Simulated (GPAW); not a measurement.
# InPd (Pm-3m) in GPAW: a series of runs

The runs below take InPd through single point, relaxation of cell and atoms, with PBE, PBE+D3(BJ), PBE+D4.

All numbers are computed with GPAW 26.7.0; they aren't measurements. Logs are shortened: lines on timing, memory, paths and dates and some standing lists are left out, and cuts for length are marked. The log counts tension as positive stress, the text compression.

### Step 1. The structure

Symmetry: Pm-3m, No. 221, cubic system. The conventional cell has a = 3.272 Å, b = 3.272 Å, c = 3.272 Å, α = 90.00°, β = 90.00°, γ = 90.00°. Around In (site symmetry m-3m) lie 8 Pd at 2.83 Å. Pd (site symmetry m-3m) is surrounded by 8 In at 2.83 Å.

The cell comes from a database or a generator and needn't be the stable form of this composition.

### Step 2. Single point, PBE

run.py

```python
from ase.dft.bandgap import bandgap
from ase.io import read, write
from ase.units import Bohr, GPa
from gpaw import GPAW, PW
from gpaw.elf import elf_from_dft_calculation

atoms = read('InPd.xyz')

calc = GPAW(mode=PW(600),
            xc='PBE',
            kpts={'size': (8, 8, 8), 'gamma': True},
            occupations={'name': 'methfessel-paxton', 'order': 0, 'width': 0.017},
            nbands=26,
            convergence={'density': 1e-05, 'energy': 1e-05},
            maxiter=150,
            txt='gpaw.txt')
atoms.calc = calc
energy = atoms.get_potential_energy()
forces = atoms.get_forces()
stress = atoms.get_stress()
calc.write('gs.gpw')
write('result.traj', atoms)
print(f'Energy: {energy:.6f} eV')
print('Forces (eV/A):')
print(forces.round(4))
print('Stress (GPa):', (stress / GPa).round(3))
print('Fermi level:', round(calc.get_fermi_level(), 4), 'eV')
print(f'Gap: {bandgap(calc)[0]:.4f} eV, direct: {bandgap(calc, direct=True)[0]:.4f} eV')

# fields on the real-space grid
write('density.cube', atoms, data=calc.get_pseudo_density() * Bohr**3)
write('potential.cube', atoms, data=calc.get_electrostatic_potential())
write('elf.cube', atoms, data=elf_from_dft_calculation(calc).data)
```

InPd.xyz

```xyz
2
Lattice="3.2718847800 0.0000000000 0.0000000000 0.0000000000 3.2718847800 0.0000000000 0.0000000000 0.0000000000 3.2718847800" Properties=species:S:1:pos:R:3 pbc="T T T"
In     0.0000000000      0.0000000000      0.0000000000
Pd     1.6359423900      1.6359423900      1.6359423900
```

Potentials or basis: GPAW PAW data sets (gpaw-data 1.2.1), pw.

On the command line:

```bash
$ OMP_NUM_THREADS=1 python run.py
```

gpaw.txt:

```text
__  _  _
 | _ |_)|_||  |
 |__||  | ||/\| - 26.7.0

Input parameters:
  mode=PW(ecut=600.0),
  convergence={'density': 1e-05, 'energy': 1e-05},
  kpts=MonkhorstPack(size=(8, 8, 8), gamma=True),
  maxiter=150,
  nbands=26,
  occupations=Occupations(name='methfessel-paxton', order=0, width=0.017),
  xc=XC(name='PBE')

Diagonalizing LCAO Hamiltonian
Converting LCAO to pw mode
   .-------.
  /|       |
 * |       |
 | |  Pd   |
 | .-------.
 |/       /
 In------*

Atoms  # Å, Bohr magnetons
|   | symbol |        x |        y |        z |    initial magnetic moments |
|---|--------|----------|----------|----------|-----------------------------|
| 0 |     In | 0.000000 | 0.000000 | 0.000000 | ( 0.0000,  0.0000,  0.0000) |
| 1 |     Pd | 1.635942 | 1.635942 | 1.635942 | ( 0.0000,  0.0000,  0.0000) |

Unit cell  # Å
| periodic |        x |        y |        z |  lengths |    angles |
|----------|----------|----------|----------|----------|-----------|
|      yes | 3.271885 | 0.000000 | 0.000000 | 3.271885 | 90.000000 |
|      yes | 0.000000 | 3.271885 | 0.000000 | 3.271885 | 90.000000 |
|      yes | 0.000000 | 0.000000 | 3.271885 | 3.271885 | 90.000000 |

Number of symmetries: 48
Symmetry operations  # r_c * U_cc + t_c -> r_c
|    | kind |            matrix            |
|----|------|------------------------------|
|  0 |  E   |  1, 0, 0,  0, 1, 0,  0, 0, 1 |
|  1 |  σ   |  1, 0, 0,  0, 1, 0,  0, 0,-1 |
|  2 |  σ   |  1, 0, 0,  0, 0, 1,  0, 1, 0 |
|  3 |  C4  |  1, 0, 0,  0, 0, 1,  0,-1, 0 |
|  4 |  C4  |  1, 0, 0,  0, 0,-1,  0, 1, 0 |
|  5 |  σ   |  1, 0, 0,  0, 0,-1,  0,-1, 0 |
|  6 |  σ   |  1, 0, 0,  0,-1, 0,  0, 0, 1 |
|  7 |  C2  |  1, 0, 0,  0,-1, 0,  0, 0,-1 |
|  8 |  σ   |  0, 1, 0,  1, 0, 0,  0, 0, 1 |
|  9 |  C2  |  0, 1, 0,  1, 0, 0,  0, 0,-1 |
| 10 |  C3  |  0, 1, 0,  0, 0, 1,  1, 0, 0 |
| 11 |  S6  |  0, 1, 0,  0, 0, 1, -1, 0, 0 |
| 12 |  S6  |  0, 1, 0,  0, 0,-1,  1, 0, 0 |
| 13 |  C3  |  0, 1, 0,  0, 0,-1, -1, 0, 0 |
| 14 |  C4  |  0, 1, 0, -1, 0, 0,  0, 0, 1 |
| 15 |  S4  |  0, 1, 0, -1, 0, 0,  0, 0,-1 |
| 16 |  C3  |  0, 0, 1,  1, 0, 0,  0, 1, 0 |
| 17 |  S6  |  0, 0, 1,  1, 0, 0,  0,-1, 0 |
| 18 |  σ   |  0, 0, 1,  0, 1, 0,  1, 0, 0 |
| 19 |  C4  |  0, 0, 1,  0, 1, 0, -1, 0, 0 |
| 20 |  C2  |  0, 0, 1,  0,-1, 0,  1, 0, 0 |
| 21 |  S4  |  0, 0, 1,  0,-1, 0, -1, 0, 0 |
| 22 |  S6  |  0, 0, 1, -1, 0, 0,  0, 1, 0 |
| 23 |  C3  |  0, 0, 1, -1, 0, 0,  0,-1, 0 |
| 24 |  S6  |  0, 0,-1,  1, 0, 0,  0, 1, 0 |
| 25 |  C3  |  0, 0,-1,  1, 0, 0,  0,-1, 0 |
| 26 |  C4  |  0, 0,-1,  0, 1, 0,  1, 0, 0 |
| 27 |  σ   |  0, 0,-1,  0, 1, 0, -1, 0, 0 |
| 28 |  S4  |  0, 0,-1,  0,-1, 0,  1, 0, 0 |
| 29 |  C2  |  0, 0,-1,  0,-1, 0, -1, 0, 0 |
| 30 |  C3  |  0, 0,-1, -1, 0, 0,  0, 1, 0 |
| 31 |  S6  |  0, 0,-1, -1, 0, 0,  0,-1, 0 |
| 32 |  C4  |  0,-1, 0,  1, 0, 0,  0, 0, 1 |
| 33 |  S4  |  0,-1, 0,  1, 0, 0,  0, 0,-1 |
| 34 |  S6  |  0,-1, 0,  0, 0, 1,  1, 0, 0 |
| 35 |  C3  |  0,-1, 0,  0, 0, 1, -1, 0, 0 |
| 36 |  C3  |  0,-1, 0,  0, 0,-1,  1, 0, 0 |
| 37 |  S6  |  0,-1, 0,  0, 0,-1, -1, 0, 0 |
| 38 |  σ   |  0,-1, 0, -1, 0, 0,  0, 0, 1 |
| 39 |  C2  |  0,-1, 0, -1, 0, 0,  0, 0,-1 |
| 40 |  σ   | -1, 0, 0,  0, 1, 0,  0, 0, 1 |
| 41 |  C2  | -1, 0, 0,  0, 1, 0,  0, 0,-1 |
| 42 |  C2  | -1, 0, 0,  0, 0, 1,  0, 1, 0 |
| 43 |  S4  | -1, 0, 0,  0, 0, 1,  0,-1, 0 |
| 44 |  S4  | -1, 0, 0,  0, 0,-1,  0, 1, 0 |
| 45 |  C2  | -1, 0, 0,  0, 0,-1,  0,-1, 0 |
| 46 |  C2  | -1, 0, 0,  0,-1, 0,  0, 0, 1 |
| 47 |  i   | -1, 0, 0,  0,-1, 0,  0, 0,-1 |

BZ-sampling:
  Number of BZ points: 512
  Number of IBZ points: 35

  Monkhorst-Pack size: [8, 8, 8]
  Monkhorst-Pack shift: [0.0625, 0.0625, 0.0625]

K-points  # in reciprocal-cell coordinates
|     |                                coordinates |     weight |
|-----|--------------------------------------------|------------|
|   0 | (  0.00000000,   0.00000000,   0.00000000) | 0.00195312 |
|   1 | (  0.12500000,   0.00000000,   0.00000000) | 0.01171875 |
|   2 | (  0.12500000,   0.12500000,   0.00000000) | 0.02343750 |
|   3 | (  0.12500000,   0.12500000,   0.12500000) | 0.01562500 |
|   4 | (  0.25000000,   0.00000000,   0.00000000) | 0.01171875 |
|   5 | (  0.25000000,   0.12500000,   0.00000000) | 0.04687500 |
|   6 | (  0.25000000,   0.12500000,   0.12500000) | 0.04687500 |
|   7 | (  0.25000000,   0.25000000,   0.00000000) | 0.02343750 |
|   8 | (  0.25000000,   0.25000000,   0.12500000) | 0.04687500 |
|   9 | (  0.25000000,   0.25000000,   0.25000000) | 0.01562500 |
| ... |                                            |            |
|  34 | (  0.50000000,   0.50000000,   0.50000000) | 0.00195312 |

Plane wave coefficients: 1189
Cutoff: 600.0 eV

Spin-components: 1 (collinear spins)
Bands:           26
Projectors:      12
Spin-degeneracy: 2
Datatype:        complex128

Parallelization:
  kpt:    1
  domain: 1
  band:   1

Density:
  Valence electrons: 29.0
  Components: 1
  Grid points: [20 20 20]
  Charge: 0.0  # |e|

Potential:
  Grid points: [20 20 20]

species:
  In:
    name:    Indium
    Z:       49.0
    valence: 13
    core:    36
    charge:  0.0  # [|e|]
    compensation charges:
      type: gauss
      rc: 0.36  # [Å]
      lmax: 2
    cutoffs:
      filter: 2.09  # [Å]
      core: 2.48  # [Å]
    projectors
    | kind |    occ | energy [eV] | rcut [Å] |
    |------|--------|-------------|----------|
    |   5s |  2.000 |      -8.203 |    1.185 |
    |   5p |  1.000 |      -2.521 |    1.244 |
    |   4d | 10.000 |     -18.629 |    1.148 |
    |    s |        |      19.008 |    1.185 |
    |    p |        |      24.691 |    1.244 |
    |    d |        |       8.583 |    1.148 |

    Using partial waves for In as LCAO basis

  Pd:
    name:    Palladium
    Z:       46.0
    valence: 16
    core:    30
    charge:  0.0  # [|e|]
    compensation charges:
      type: gauss
      rc: 0.38  # [Å]
      lmax: 2
    cutoffs:
      filter: 2.38  # [Å]
      core: 2.28  # [Å]
    projectors
    | kind |    occ | energy [eV] | rcut [Å] |
    |------|--------|-------------|----------|
    |   5s |  0.000 |      -3.315 |    1.228 |
    |   4p |  6.000 |     -51.209 |    1.360 |
    |   5p |  0.000 |      -0.314 |    1.360 |
    |   4d | 10.000 |      -4.047 |    1.228 |
    |    s |        |      23.896 |    1.228 |
    |    d |        |      23.165 |    1.228 |

    Using partial waves for Pd as LCAO basis

Reference energy: -297202.910378  # eV

eigensolver:
  PPCG
  Converge bands: occupied
  niter=2

density mixing:
  MSR1-Mixer
  Pratt-step length: 0.05
  Maximum mixing coefficient: 0.75
  Old densities: 10
  SVD Regularization: 0.005
  Good broyden scale: 1.0
  Trust region scale: 1.0
  Backstep threshold: 4.0
  History deletion threshold: 6.0
  Fourier metric: weight=20.0, sigma=0.015

occupation numbers:
  Methfessel-Paxton:
    width: 0.0170  # eV
    order: 0

poisson solver:
  ecut: 4800.0  # eV

xc functional:
  name: PBE with 2 nearest neighbor stencil

convergence criteria:
- Maximum integral of absolute [dens]ity change: 1e-05 electrons / valence electron
- Maximum [total energy] change in last 3 cyles: 1e-05 eV / valence electron
- Maximum integral of absolute [eigenst]ate change: 4e-08 eV^2 / valence electron
maximum number of iterations: 150

SCF iterations
|iter     | |      energy | eigst |  dens |
|---------|-|-------------|-------|-------|
|iter:   1| |   -9.255359 | +0.24 |       |
|iter:   2| |   -8.633854 | -1.99 | -1.05 |
|iter:   3| |   -7.674202 | -1.36 | -1.13 |
|iter:   4| |   -7.644651 | -2.83 | -1.66 |
|iter:   5| |   -7.632409 | -2.91 | -1.85 |
|iter:   6| |   -7.632078 | -4.20 | -2.58 |
|iter:   7| |   -7.632087 | -6.03 | -3.59 |
|iter:   8| |   -7.632089c| -6.58 | -4.04 |
|iter:   9| |   -7.632089c| -7.54c| -4.74 |
|iter:  10| |   -7.632088c| -8.11c| -5.18c|

Converged in 10 steps
Energy contributions relative to reference atoms: (reference = -297202.910378)

Energy contributions:
  Kinetic:          13.885796
  Coulomb:         -15.679749
  Zero:             -0.038433
  External:          0.000000
  Xc:               -5.799172
  Entropy:          -0.001061
  Spinorbit:         0.000000
  ----------------------------
  Free energy:      -7.632619
  Extrapolated:     -7.632088

dipole moment: (-10.964566, -10.964566, -10.964566)  # |e|*Ang

Fermi level: 9.832
Eigenvalues  # (at kpt = [0.000, 0.000, 0.000])
| band index |      eig [eV] | occ [0-2] |
|------------|---------------|-----------|
|          0 |       -40.342 |     2.000 |
|        ... |               |           |
|          6 |        -4.526 |     2.000 |
|          7 |        -4.526 |     2.000 |
|          8 |        -0.108 |     2.000 |
|          9 |         6.149 |     2.000 |
|         10 |         6.149 |     2.000 |
|         11 |         7.700 |     2.000 |
[... 8 lines left out ...]
|         20 |        26.186 |     0.000 |
|         21 |        26.186 |     0.000 |
|        ... |               |           |
|         25 |        31.365 |     0.000 |

No gap
No difference between direct/indirect transitions

Forces  # eV/Ang
|        x |        y |        z |
|----------|----------|----------|
| -0.00000 | -0.00000 | -0.00000 |  # In   0
| -0.00000 | -0.00000 | -0.00000 |  # Pd   1

Stress tensor  # eV/Ang^3
|         x |         y |         z |
|-----------|-----------|-----------|
| -0.020793 | -0.000000 |  0.000000 |
| -0.000000 | -0.020793 |  0.000000 |
|  0.000000 |  0.000000 | -0.020793 |

# Writing to gs.gpw (mode='')
```

Run time: 14 s. Hardware: 1 thread of Arm Neoverse V2, shared host; peak memory 0.16 GiB.

What came out:

| Quantity | Value |
| --- | --- |
| Free energy | -7.6326 eV |
| Pressure | 3.3 GPa |
| Band gap on the k mesh | none (metal or under the smearing width) |

### Step 3. Single point, PBE

run.py

```python
from ase import Atoms
from ase.dft.bandgap import bandgap
from ase.io import write
from ase.units import GPa
from gpaw import GPAW, PW

atoms = Atoms(['In', 'Pd'],
              cell=[[3.27188478, 0.0, 0.0],
                    [0.0, 3.27188478, 0.0],
                    [0.0, 0.0, 3.27188478]],
              scaled_positions=[[0.0, 0.0, 0.0],
                                [0.5, 0.5, 0.5]],
              pbc=True)

calc = GPAW(mode=PW(600),
            xc='PBE',
            kpts={'size': (8, 8, 8), 'gamma': True},
            occupations={'name': 'methfessel-paxton', 'order': 0, 'width': 0.024},
            nbands=26,
            convergence={'density': 1e-05, 'energy': 1e-05},
            maxiter=150,
            txt='gpaw.txt')
atoms.calc = calc
energy = atoms.get_potential_energy()
forces = atoms.get_forces()
stress = atoms.get_stress()
calc.write('gs.gpw')
write('result.traj', atoms)
print(f'Energy: {energy:.6f} eV')
print('Forces (eV/A):')
print(forces.round(4))
print('Stress (GPa):', (stress / GPa).round(3))
print('Fermi level:', round(calc.get_fermi_level(), 4), 'eV')
print(f'Gap: {bandgap(calc)[0]:.4f} eV, direct: {bandgap(calc, direct=True)[0]:.4f} eV')
```

Potentials or basis: GPAW PAW data sets (gpaw-data 1.2.1), pw.

On the command line:

```bash
$ OMP_NUM_THREADS=1 python run.py
```

Wall time 14 s (1 thread of Arm Neoverse V2, shared host); peak memory 0.16 GiB.

Results (log left out):

| Item | Value |
| --- | --- |
| Free energy | -7.6331 eV |
| Pressure | 3.3 GPa |
| Band gap on the k mesh | none (metal or under the smearing width) |

Levels at points of the mesh, in eV from the Fermi level:
```tsv
k point	band 12	band 13	band 14	band 15	band 16	band 17
(0.00, 0.00, 0.00)	-2.14	-2.14	-2.14	4.32	4.32	4.32
(0.50, 0.00, 0.00)	-3.13	-3.13	-2.21	-0.99	9.63	9.63
(0.50, 0.50, 0.00)	-2.54	-2.22	-2.22	-1.58	1.58	2.63
(0.50, 0.50, 0.50)	-1.53	-1.53	0.05	3.93	3.93	3.93
```

### Step 4. Single point, PBE

Edit run.py of step 3 so:

```diff
@@ -17,3 +17,3 @@
             kpts={'size': (8, 8, 8), 'gamma': True},
-            occupations={'name': 'methfessel-paxton', 'order': 0, 'width': 0.024},
+            occupations={'name': 'methfessel-paxton', 'order': 0, 'width': 0.026000000000000002},
             nbands=26,
```

On the command line:

```bash
$ OMP_NUM_THREADS=1 python run.py
```

Wall time 14 s (1 thread of Arm Neoverse V2, shared host); peak memory 0.16 GiB.

Results (log left out):

- Free energy: -7.6332 eV
- Pressure: 3.3 GPa
- Band gap on the k mesh: none (metal or under the smearing width)

Levels at points of the mesh, in eV from the Fermi level:
```csv
k point,band 10,band 11,band 12,band 13,band 14,band 15,band 16,band 17,band 18,band 19
"(0.00, 0.00, 0.00)",-3.69,-3.69,-2.14,-2.14,-2.14,4.32,4.32,4.32,9.58,10.68
"(0.50, 0.00, 0.00)",-5.89,-3.67,-3.13,-3.13,-2.21,-0.99,9.63,9.63,10.03,10.95
"(0.50, 0.50, 0.00)",-3.36,-2.54,-2.54,-2.22,-2.22,-1.58,1.58,2.63,9.57,11.55
"(0.50, 0.50, 0.50)",-4.74,-4.74,-1.54,-1.54,0.05,3.93,3.93,3.93,4.49,4.49
```

### Step 5. Relaxation of cell and atoms, PBE+D3(BJ)

run.py

```python
from ase.calculators.mixing import SumCalculator
from ase.filters import FrechetCellFilter
from ase.io import read, write
from ase.optimize import FIRE
from dftd3.ase import DFTD3
from gpaw import GPAW, PW

atoms = read('InPd.xyz')

calc = GPAW(mode=PW(600),
            xc='PBE',
            kpts={'size': (8, 8, 8), 'gamma': True},
            occupations={'name': 'fermi-dirac', 'width': 0.05},
            nbands=26,
            convergence={'density': 1e-05, 'forces': 0.0001},
            maxiter=150,
            txt='gpaw.txt')
atoms.calc = SumCalculator([calc, DFTD3(method='pbe', damping='d3bj')])
opt = FIRE(FrechetCellFilter(atoms), trajectory='relax.traj', logfile='-')
done = opt.run(fmax=0.02, steps=100)
calc.write('gs.gpw')
write('result.traj', atoms)
print('Converged:', done)
print('Cell:', atoms.cell.cellpar().round(4))
print('Volume:', round(atoms.get_volume(), 4))
print(atoms.get_scaled_positions().round(5))
```

InPd.xyz is that of step 2.

On the command line:

```bash
$ OMP_NUM_THREADS=1 python run.py
```

Wall time 47 s (1 thread of Arm Neoverse V2, shared host); peak memory 0.24 GiB.

The run converged. Its results:

```yaml
Free_energy: -8.7131 eV
Relaxed_volume: 17.25 Å³/atom
Relaxed_cell: a = 3.256 Å, b = 3.256 Å, c = 3.256 Å, α = 90.00°, β = 90.00°, γ = 90.00°
Space_group_after_relaxing_to_0.05_Å: Pm-3m (No. 221)
Energy_gained_by_relaxing: 1.4 meV/atom
Ionic_steps: 4
Pressure_after_relaxing: 0.1 GPa
Band_gap_on_the_k_mesh: none (metal or under the smearing width)
Dispersion_energy_per_atom: -0.543 eV
```

The path:
```
step  energy change (eV)  largest force (eV/Å)  pressure (GPa)  volume (Å³)
   1              0.0000                0.0000           -1.83        35.03
   2             -0.0010                0.0000           -1.46        34.92
   3             -0.0023                0.0000           -0.78        34.73
   4             -0.0028                0.0000            0.09        34.50
```

Final structure:
```xyz
2
Lattice="3.2555 0.0000 0.0000 0.0000 3.2555 0.0000 0.0000 0.0000 3.2555" Properties=species:S:1:pos:R:3 pbc="T T T"
In    0.0000    0.0000    0.0000
Pd    1.6278    1.6278    1.6278
```

Levels at points of the mesh, in eV from the Fermi level:
```tsv
k point	band 11	band 12	band 13	band 14	band 15	band 16	band 17	band 18	band 19	band 20
(0.00, 0.00, 0.00)	-3.79	-2.20	-2.20	-2.20	4.32	4.32	4.32	9.75	10.76	10.76
(0.50, 0.00, 0.00)	-3.79	-3.22	-3.22	-2.28	-1.04	9.74	9.74	10.06	11.03	11.03
(0.50, 0.50, 0.00)	-2.61	-2.61	-2.30	-2.30	-1.63	1.63	2.65	9.65	11.57	11.57
(0.50, 0.50, 0.50)	-4.87	-1.59	-1.59	0.09	3.92	3.92	3.92	4.53	4.53	4.53
```

Caveat: the real-space grid changes only in steps as the cell moves; pairwise dispersion overbinds metals, which lowers pressure and volume.

(Continued in part 2 of 2.)
